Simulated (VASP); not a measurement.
# BaO: convergence, phonon dispersion from a supercell

BaO, Fm-3m (no. 225), 2 atoms in the cell. PBE, phonon dispersion from a supercell; PAW potentials Ba_sv, O (PBE set). VASP 6.6.1.

Wanted: frequencies at the zone-boundary points of the path within 3 %; vibrational free energy at 300 K within 0.001 eV/atom.

Geometry: relaxed with this functional; Long-range dipole term: yes.

The series start from Plane-wave cutoff (eV): 520; k mesh of the primitive cell: 6x6x6; SCF threshold (eV): 1e-7; Precision mode: Accurate; Projectors in real space: False; Displacements: NFREE 2; Cutoff of the dipole sum: 8; Supercell: 2x2x2. Each series keeps the choices made before it, and each single choice may use up half of a tolerance. Times cover all steps of a run.

## Plane-wave cutoff (eV)

| Plane-wave cutoff (eV) | Frequencies at the zone-boundary points of the path, largest deviation against the largest value | Vibrational free energy at 300 K (eV/atom) | Time (s) |
|---|---|---|---|
| 320 | 2.1 % | -0.0342 | 111 |
| 400 | 0.63 % | -0.0328 | 176 |
| 460 | 0.61 % | -0.0326 | 185 |
| 520 | 0.53 % | -0.0326 | 230 |
| 640 (reference) | 0 % | -0.0329 | 419 |

Chosen: 400, the loosest value from which every tighter one stays within half of the tolerance.

## k mesh of the primitive cell

| k mesh of the primitive cell | Frequencies at the zone-boundary points of the path, largest deviation against the largest value | Vibrational free energy at 300 K (eV/atom) | Time (s) |
|---|---|---|---|
| 4x4x4 | 1.6 % | -0.0333 | 158 |
| 6x6x6 | 0.29 % | -0.0328 | 176 |
| 8x8x8 (reference) | 0 % | -0.0327 | 291 |

Chosen: 6x6x6.

## SCF threshold (eV)

| SCF threshold (eV) | Frequencies at the zone-boundary points of the path, largest deviation against the largest value | Vibrational free energy at 300 K (eV/atom) | Time (s) |
|---|---|---|---|
| 0.0001 | 12 % | -0.0287 | 139 |
| 1e-5 | 1.4 % | -0.0339 | 148 |
| 1e-6 | 1.2 % | -0.0337 | 164 |
| 1e-7 (reference) | 0 % | -0.0328 | 176 |

Chosen: 1e-7; the next looser run is off by more than half of the tolerance, so convergence isn't shown beyond this value.

## Precision mode

| Precision mode | Frequencies at the zone-boundary points of the path, largest deviation against the largest value | Vibrational free energy at 300 K (eV/atom) | Time (s) |
|---|---|---|---|
| Accurate | 0 % | -0.0328 | 176 |
| Normal | 1.6 % | -0.0322 | 131 |
| Single | 1.7 % | -0.0337 | 168 |

Chosen: Accurate; no other choice that stays within half of the tolerance saves 30 % of the time.

## Projectors in real space

| Projectors in real space | Frequencies at the zone-boundary points of the path, largest deviation against the largest value | Vibrational free energy at 300 K (eV/atom) | Time (s) |
|---|---|---|---|
| False | 0 % | -0.0328 | 176 |
| Auto | 0.038 % | -0.0329 | 274 |

Chosen: False.

## Displacements

| Displacements | Frequencies at the zone-boundary points of the path, largest deviation against the largest value | Vibrational free energy at 300 K (eV/atom) | Time (s) |
|---|---|---|---|
| NFREE 2 | 0 % | -0.0328 | 176 |
| NFREE 1 | 0.48 % | -0.0331 | 149 |
| perturbation theory (IBRION 8) | 0.6 % | -0.0326 | 312 |

Chosen: NFREE 2.

## Cutoff of the dipole sum

| Cutoff of the dipole sum | Frequencies at the zone-boundary points of the path, largest deviation against the largest value | Vibrational free energy at 300 K (eV/atom) | Time (s) |
|---|---|---|---|
| 1 | 4.2 % | -0.0340 | 176 |
| 2 | 4.2 % | -0.0332 | 182 |
| 8 (reference) | 0 % | -0.0328 | 176 |

Chosen: 8; the next looser run is off by more than half of the tolerance, so convergence isn't shown beyond this value.

## Supercell

| Supercell | Frequencies at the zone-boundary points of the path, largest deviation against the largest value | Vibrational free energy at 300 K (eV/atom) | Time (s) |
|---|---|---|---|
| 2x2x2 | 14 % | -0.0328 | 176 |
| 3x3x3 (reference) | 0 % | -0.0331 | 2063 |

Chosen: 3x3x3; the next looser run is off by more than half of the tolerance, so convergence isn't shown beyond this value.

A joint check of all choices isn't shown.

## The input

INCAR.step1:
```
SYSTEM = BaO
ALGO = Normal
EDIFF = 1E-8
ENCUT = 400
GGA = PE
ISMEAR = 0
KPAR = 8
LASPH = .TRUE.
LCHARG = .FALSE.
LEPSILON = .TRUE.
LREAL = .FALSE.
LWAVE = .FALSE.
NELM = 120
PREC = Accurate
SIGMA = 0.02
```

INCAR.step2:
```
SYSTEM = BaO
ALGO = Normal
EDIFF = 1E-7
ENCUT = 400
GGA = PE
IBRION = 6
ISIF = 2
ISMEAR = 0
KPAR = 2
LASPH = .TRUE.
LCHARG = .FALSE.
LPHON_DISPERSION = .TRUE.
LPHON_POLAR = .TRUE.
LREAL = .FALSE.
LWAVE = .FALSE.
NELM = 120
NFREE = 2
NSW = 1
PHON_BORN_CHARGES = 2.7239 0.0000 0.0000 0.0000 2.7239 0.0000 0.0000 0.0000 2.7239 -2.7239 0.0000 0.0000 0.0000 -2.7239 0.0000 0.0000 0.0000 -2.7239
PHON_DIELECTRIC = 4.2515 0.0000 0.0000 0.0000 4.2515 0.0000 0.0000 0.0000 4.2515
PHON_G_CUTOFF = 8
PHON_NWRITE = -2
POTIM = 0.015
PREC = Accurate
SIGMA = 0.02
```

INCAR.step3, as INCAR.step2 but for:
```
+ CHECKPOINT_FD = CONTINUE
+ PHON_DOS = 2
```

KPOINTS.step1:
```
k-points
0
Gamma
  10 10 10
```

KPOINTS.step2:
```
Automatic mesh
0
Gamma
  2 2 2
  0 0 0
```

QPOINTS.step2:
```
path GXWKGLUWLK,UX
8
line-mode
reciprocal
 0.0000000000  0.0000000000  0.0000000000  G
 0.5000000000  0.0000000000  0.5000000000  X

 0.5000000000  0.0000000000  0.5000000000  X
 0.5000000000  0.2500000000  0.7500000000  W

 0.5000000000  0.2500000000  0.7500000000  W
 0.3750000000  0.3750000000  0.7500000000  K

 0.3750000000  0.3750000000  0.7500000000  K
[... 10 lines left out ...]

 0.5000000000  0.2500000000  0.7500000000  W
 0.5000000000  0.5000000000  0.5000000000  L

 0.5000000000  0.5000000000  0.5000000000  L
 0.3750000000  0.3750000000  0.7500000000  K

 0.6250000000  0.2500000000  0.6250000000  U
 0.5000000000  0.0000000000  0.5000000000  X
```

QPOINTS.step3:
```
q mesh
0
Gamma
  12 12 12
  0 0 0
```

POSCAR.step1:
```
BaO
1.0
    0.0000000000      2.8063435913      2.8063435913
    2.8063435913      0.0000000000      2.8063435913
    2.8063435913      2.8063435913      0.0000000000
Ba O
1 1
Direct
    0.0000000000      0.0000000000      0.0000000000
    0.5000000000      0.5000000000      0.5000000000
```

POSCAR.step2:
```
BaO
 1.0000000000000000
     0.0000000000000000    8.4190307740063304    8.4190307740063304
     8.4190307740063304    0.0000000000000000    8.4190307740063304
     8.4190307740063304    8.4190307740063304    0.0000000000000000
 Ba  O
  27  27
Direct
  0.0000000000000000  0.0000000000000000 -0.0000000000000000
  0.0000000000000000  0.0000000000000000  0.3333333333333333
  0.0000000000000000  0.0000000000000000  0.6666666666666666
  0.0000000000000000  0.3333333333333333 -0.0000000000000000
 -0.0000000000000001  0.3333333333333333  0.3333333333333334
  0.0000000000000001  0.3333333333333335  0.6666666666666665
  0.0000000000000000  0.6666666666666666 -0.0000000000000000
  0.0000000000000001  0.6666666666666667  0.3333333333333333
 -0.0000000000000001  0.6666666666666665  0.6666666666666667
  0.3333333333333333  0.0000000000000000 -0.0000000000000000
  0.3333333333333333 -0.0000000000000001  0.3333333333333334
  0.3333333333333335  0.0000000000000001  0.6666666666666665
  0.3333333333333333  0.3333333333333333 -0.0000000000000000
  0.3333333333333333  0.3333333333333333  0.3333333333333333
  0.3333333333333333  0.3333333333333333  0.6666666666666667
  0.3333333333333333  0.6666666666666666 -0.0000000000000000
  0.3333333333333334  0.6666666666666667  0.3333333333333332
  0.3333333333333336  0.6666666666666669  0.6666666666666664
  0.6666666666666666  0.0000000000000000 -0.0000000000000000
  0.6666666666666667  0.0000000000000001  0.3333333333333333
  0.6666666666666665 -0.0000000000000001  0.6666666666666667
  0.6666666666666666  0.3333333333333333 -0.0000000000000000
  0.6666666666666667  0.3333333333333334  0.3333333333333332
  0.6666666666666669  0.3333333333333336  0.6666666666666664
  0.6666666666666666  0.6666666666666666 -0.0000000000000000
  0.6666666666666666  0.6666666666666666  0.3333333333333334
  0.6666666666666666  0.6666666666666666  0.6666666666666666
  0.1666666666666667  0.1666666666666667  0.1666666666666667
  0.1666666666666666  0.1666666666666666  0.4999999999999999
  0.1666666666666666  0.1666666666666666  0.8333333333333334
  0.1666666666666666  0.4999999999999999  0.1666666666666667
  0.1666666666666666  0.4999999999999999  0.4999999999999999
  0.1666666666666667  0.4999999999999998  0.8333333333333333
  0.1666666666666667  0.8333333333333334  0.1666666666666666
  0.1666666666666664  0.8333333333333333  0.5000000000000001
  0.1666666666666667  0.8333333333333333  0.8333333333333333
  0.4999999999999999  0.1666666666666666  0.1666666666666667
  0.4999999999999999  0.1666666666666666  0.4999999999999999
  0.4999999999999998  0.1666666666666667  0.8333333333333333
  0.4999999999999999  0.4999999999999999  0.1666666666666666
  0.4999999999999999  0.4999999999999999  0.4999999999999999
  0.4999999999999998  0.4999999999999998  0.8333333333333333
  0.4999999999999999  0.8333333333333334  0.1666666666666666
  0.5000000000000002  0.8333333333333335  0.4999999999999998
  0.4999999999999998  0.8333333333333333  0.8333333333333335
  0.8333333333333334  0.1666666666666667  0.1666666666666666
  0.8333333333333333  0.1666666666666664  0.5000000000000001
  0.8333333333333333  0.1666666666666667  0.8333333333333333
  0.8333333333333334  0.4999999999999999  0.1666666666666666
  0.8333333333333335  0.5000000000000002  0.4999999999999998
  0.8333333333333334  0.4999999999999999  0.8333333333333334
  0.8333333333333333  0.8333333333333333  0.1666666666666667
  0.8333333333333333  0.8333333333333333  0.5000000000000000
  0.8333333333333333  0.8333333333333333  0.8333333333333333
```

Commands (each step's output is kept before the next begins):
```
cat potpaw_PBE.64/Ba_sv/POTCAR potpaw_PBE.64/O/POTCAR > POTCAR
cp INCAR.step1 INCAR
cp KPOINTS.step1 KPOINTS
cp POSCAR.step1 POSCAR
mpirun -np 8 vasp_std > vasp.out
rm WAVECAR CHG
cp INCAR.step2 INCAR
cp KPOINTS.step2 KPOINTS
cp POSCAR.step2 POSCAR
cp QPOINTS.step2 QPOINTS
mpirun -np 8 vasp_std > vasp.out
cp INCAR.step3 INCAR
cp QPOINTS.step3 QPOINTS
mpirun -np 8 vasp_std > vasp.out
```

Limits: the cell was relaxed beforehand at a higher cutoff and on a dense mesh; whether these settings would do for relaxing it wasn't tried; k meshes are divided by the supercell and rounded up, and q points that don't fit into a supercell are interpolated.

The chosen input took VASP 6.6.1 2063 s on 8 cores (Intel Xeon Platinum 8375C @ 2.90GHz (Ice Lake)), a shared host.

## An input that fails: a tiny displacement with a loose SCF threshold

It runs to its end, but against the unchanged starting input it is off by 98 % in the frequencies at the zone-boundary points of the path, 0.0681 eV/atom in the vibrational free energy at 300 K.

Changes against the starting input:
```
(steps 2 and 3)
- EDIFF = 1e-07
- POTIM = 0.015
+ EDIFF = 0.01
+ POTIM = 0.002
```
